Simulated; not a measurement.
# LuN: equation of state

An exercise on one series of results from a longer session: the logs are not shown, and one member is left open.

Program: an electronic-structure code. Level of theory: DFT LDA, scalar-relativistic. These are calculated values, not measurements.

## The system as given

The structure is cubic, space group Fm-3m (No. 225). Conventional cell: a = 4.766 Å, b = 4.766 Å, c = 4.766 Å, α = 90.00°, β = 90.00°, γ = 90.00°. Around Lu (site symmetry m-3m) lie 6 N at 2.38 Å. N (site symmetry m-3m) is surrounded by 6 Lu at 2.38 Å.

Structure file:

```
Lu N
1.0
     0.00000    2.38300    2.38300
     2.38300    0.00000    2.38300
     2.38300    2.38300    0.00000
Lu N
1 1
Direct
  0.00000 0.00000 0.00000
  0.50000 0.50000 0.50000
```

Atoms are numbered in the order of the input: Lu1, N2.

The first run:

input.yaml reads:

```yaml
crystal:
  lattice:
    - [0.0, 2.3507933492, 2.3507933492]
    - [2.3507933492, 0.0, 2.3507933492]
    - [2.3507933492, 2.3507933492, 0.0]
  atoms:
    - { symbol: Lu, position: [0.0, 0.0, 0.0] }
    - { symbol: "N", position: [0.5, 0.5, 0.5] }
kpoints:
  mp_grid: { grid: [9, 9, 9] }
  band_path:
    path:
      - [0.0, 0.0, 0.0]
      - [0.5, 0.0, 0.5]
      - [0.625, 0.25, 0.625]
      - [0.375, 0.375, 0.75]
      - [0.0, 0.0, 0.0]
      - [0.5, 0.5, 0.5]
      - [0.5, 0.25, 0.75]
      - [0.5, 0.0, 0.5]
    npoints: 5
scf:
  occupations: { method: fermi_dirac, width: 0.03 }
hamiltonian:
  xc: lda
  pseudopotentials: { kind: all_electron, lapw: { basis_error: 0.00025 } }
output:
  forces: true
  stress: true
  eigenvalues: true
```

Launch:

```console
> dft run input.yaml --threads 1 --pin off --max-ram 3072MiB --backend cpu --events-out ev --progress --plain --runs-dir out
```

Steps of the session up to this table: Volume × 0.96, LAPW; Volume × 0.96, PAW; Volume × 0.96, crystal datasets; Volume × 0.99, LAPW; Volume × 0.99, PAW; Volume × 0.99, crystal datasets; Volume × 1.02, LAPW; Volume × 1.02, PAW; Volume × 1.02, crystal datasets; Volume × 1.06, LAPW; Volume × 1.06, PAW; Volume × 1.06, crystal datasets.

One table of the session follows, with a row left open; its other results are not shown here.

```
          method  volume (Å³/atom)  pressure (GPa)
            LAPW            12.991           -5.47
            LAPW            13.397          -10.51
            LAPW            13.803          -14.83
            LAPW            14.344          -19.53
             PAW            12.991               ?
             PAW            13.397          -10.53
             PAW            13.803          -14.86
             PAW            14.344          -19.57
crystal datasets            12.991           -5.47
crystal datasets            13.397          -10.51
crystal datasets            13.803          -14.83
crystal datasets            14.344          -19.53
```

Q: Estimate the row for PAW, 12.991 from the others.

The run gave: pressure (GPa): -5.46. In the column «pressure (GPa)» it is the highest.

Limits of these values: Warnings in the runs' records: gradients without spin orbit, crystal datasets made.

Run times: 12 timed runs behind this (inputs of 2 atoms) took 2.9 to 14 s of wall time each (median 5.9 s), on one thread of AMD EPYC 7R43 (Zen 3). The hosts were shared with other jobs. The program was a development build.
